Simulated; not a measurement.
This log comes from an electronic-structure code, run on a 2-atom cell of BAs (F-43m) from a materials database. The geometry is the r2SCAN minimum.

The cell given to it:
```cif
data_structure
_symmetry_space_group_name_H-M 'P 1'
_symmetry_Int_Tables_number 1
_cell_length_a 3.3826
_cell_length_b 3.3826
_cell_length_c 3.3826
_cell_angle_alpha 60.000
_cell_angle_beta 60.000
_cell_angle_gamma 60.000
_cell_volume 27.37
loop_
_atom_site_label
_atom_site_type_symbol
_atom_site_fract_x
_atom_site_fract_y
_atom_site_fract_z
_atom_site_occupancy
B1 B 0.25000 0.25000 0.25000 1
As1 As 0.00000 0.00000 0.00000 1
```

Abridged output:
```
Functional definition: PBE
Crystal: 2 atoms, lattice volume = 27.368 Å³
Basis set: ecut = 420 eV, 531 PW (Γ)
Bands: 13, of which v1, the nominal top of the filled ones, is band 9 counted from 1 (8 counted from 0)
Symmetry: 24 space group operations
Space group: F-43m (ITA 216)
k-points: 16 of 216 (time reversal used)
preconditioner: auto → none  [insulator: Δε(μ)=1.287 eV  ℏωp=20.1 eV]
SCF 1 converged in 6 iterations: F = -5012.083380 eV  dr2 = 1.28e-9
Free energy (F): -5012.083380 eV
Fermi energy:    11.064476 eV
--- Per-component energies (eV) ---
  E_band       = -211.175169
  E_kinetic    = 152.001692
  E_local      = -1697.780881
  E_nonlocal   = -657.829578
  E_hartree    = 941.553283
  E_xc         = -111.366795
  E_vxc        = -117.579068
  E_paw        = -1915.315778
  E_vpaw       = 226.905333
  E_ewald      = -1723.345331
--- G₀W₀: contour deformation, 7 samples at zero and on the imaginary axis and 1 off it, 216 q-points, 81 empty bands' worth ---
    ik  band        ε_KS         Σx   Σc(E_QP)       V_xc       Z   E_QP_lin       E_QP  E_QP is
     0     8     11.0645   -16.4314     0.9502   -15.0332  0.7940    10.6153    10.6165  root
     0     9     11.0645   -16.4314     0.9502   -15.0332  0.7940    10.6153    10.6165  root
     0    10     14.3376    -9.1315    -4.3142   -13.7891  0.7937    14.6820    14.6810  root
     0    11     14.3376    -9.1315    -4.3142   -13.7891  0.7937    14.6820    14.6810  root
     1     8     10.3865   -16.3595     1.1374   -14.7473  0.7915     9.9102     9.9117  root
     1     9     10.3865   -16.3595     1.1374   -14.7473  0.7915     9.9102     9.9117  root
     1    10     14.3449    -9.5866    -4.5405   -14.5084  0.7895    14.7276    14.7262  root
     1    11     15.2221    -9.0349    -4.6084   -14.0144  0.7865    15.5947    15.5932  root
     2     8      9.5559   -16.6075     1.5099   -14.5672  0.7868     9.0233     9.0255  root
     2     9      9.5559   -16.6075     1.5099   -14.5672  0.7868     9.0233     9.0255  root
     2    10     13.9016    -9.9004    -4.4940   -14.7465  0.7908    14.2548    14.2537  root
     2    11     15.8940    -8.2639    -4.8835   -13.5069  0.7830    16.2551    16.2535  root
     3     8      9.2514   -16.7344     1.6562   -14.5263  0.7848     8.6969     8.6996  root
     3     9      9.2514   -16.7344     1.6562   -14.5263  0.7848     8.6969     8.6996  root
     3    10     13.7286   -10.0365    -4.4654   -14.8448  0.7914    14.0723    14.0714  root
     3    11     15.8512    -7.9078    -4.8562   -13.0931  0.7860    16.1815    16.1803  root
     4     8      9.3627   -16.2837     1.4735   -14.2806  0.7865     8.8308     8.8331  root
     4     9      9.3627   -16.2837     1.4735   -14.2806  0.7865     8.8308     8.8331  root
     4    10     13.3130    -8.6015    -4.1133   -12.9753  0.7987    13.5741    13.5735  root
     4    11     16.6741    -8.6651    -5.4885   -14.5541  0.7642    17.0767    17.0745  root
     9     8      7.6255   -16.6805     2.2219   -13.8305  0.7716     6.9926     6.9974  root
     9     9      7.6255   -16.6805     2.2219   -13.8305  0.7716     6.9926     6.9974  root
     9    10     12.3484    -8.2897    -3.9422   -12.3750  0.8040    12.4916    12.4914  root
     9    11     14.2028    -7.1511    -4.5534   -11.8644  0.8000    14.3630    14.3627  root
    12     8      7.0058   -16.8287     2.4857   -13.6886  0.7648     6.3454     6.3514  root
    12     9      7.0058   -16.8287     2.4857   -13.6886  0.7648     6.3454     6.3514  root
    12    10     12.5061    -7.9251    -4.0325   -12.0153  0.8039    12.5638    12.5638  root
    12    11     12.5151    -7.6361    -4.1293   -11.9234  0.8083    12.6733    12.6731  root
```

The points are ik 0 = (0, 0, 0) (Γ), ik 1 = (0, 0, 1/6), ik 2 = (0, 0, 1/3), ik 3 = (0, 0, -1/2), ik 4 = (0, 1/6, 1/6), ik 9 = (0, 1/3, 1/3), ik 12 = (0, -1/2, -1/2); band 9 is the last filled one.

Q: Which of these blocks stood in the input: relax, gw, phonons, dielectric, magnetization (spin_orbit)?

A: gw. The quasiparticle table needs the gw block.

Q: Which k mesh was typed?

A: 6×6×6, Γ-centred.

Q: How were the bands filled?

A: Fixed occupations.

Wall time 16 s on 1 × NVIDIA H100 80GB HBM3 with 4 threads of AMD EPYC 7R13 Processor (Zen 3), with other jobs on the host, load about 16.1 per core; peak host memory 1.4 GiB.

The values are computed, spin-unpolarised, and not measurements.
